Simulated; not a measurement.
Crystal: HfBe2.

```
Hf Be
1.0
     3.77950    0.00000    0.00000
    -1.88975    3.27314    0.00000
     0.00000    0.00000    3.16996
Hf Be
1 2
Direct
  0.00000 0.00000 0.00000
  0.66667 0.33333 0.50000
  0.33333 0.66667 0.50000
```

The cell comes from a database or a generator and needn't be the stable form of this composition.

* Program: an electronic-structure code
* Task: relaxation of cell and atoms
* Functional: PBEsol
* Dispersion: D3(BJ)
* Potentials or basis: built-in PAW
* Cutoff: 420 eV (not typed: the program's choice for these potentials)
* k mesh: 8 × 8 × 8
* Occupations: fermi-dirac, width 0.05 eV
* Spin: no spin polarisation

At the start: volume 13.07 Å³/atom.

**Question.** Where does the relaxation end?

**Answer.** It ends after 6 steps and the volume is 12.40 Å³/atom (-5.1 %); space group P6/mmm (No. 191, to 0.05 Å).

Step by step:
| step | energy change (eV) | largest force (eV/Å) | volume (Å³) |
| --- | --- | --- | --- |
| 1 | 0.0000 | 0.0000 | 39.22 |
| 2 | -0.0195 | 0.0000 | 35.98 |
| 3 | -0.0452 | 0.0000 | 37.21 |
| 4 | -0.0461 | 0.0000 | 37.26 |
| 5 | -0.0462 | 0.0000 | 37.20 |
| 6 | -0.0457 | 0.0000 | 37.20 |

Final structure:
```
CELL_PARAMETERS angstrom
3.72510 0.00000 0.00000
-1.86255 3.22603 0.00000
0.00000 0.00000 3.09529
ATOMIC_POSITIONS crystal
Hf 0.00000 0.00000 0.00000
Be 0.66667 0.33333 0.50000
Be 0.33333 0.66667 0.50000
```

Caveat: the plane-wave basis is chosen anew once the cell has moved, so the energies of steps on either side of that aren't comparable; pairwise dispersion overbinds metals, which lowers pressure and volume; the PAW data sets come from PBE, with cores solved anew for the run's functional, which leaves a small shift of forces and pressure.

The PBEsol+D3(BJ) cell relaxation behind this (3 atoms in its input) took 2.8 s (wall time) on 2 threads of AMD EPYC 9R45 (Zen 5), with a peak memory of 0.43 GiB. Command: `dft run input.yaml --threads 2 --pin off --max-ram 5632MiB --backend cpu --events-out ev --progress --plain --runs-dir out`. The host was shared with other jobs. The program was a development build.
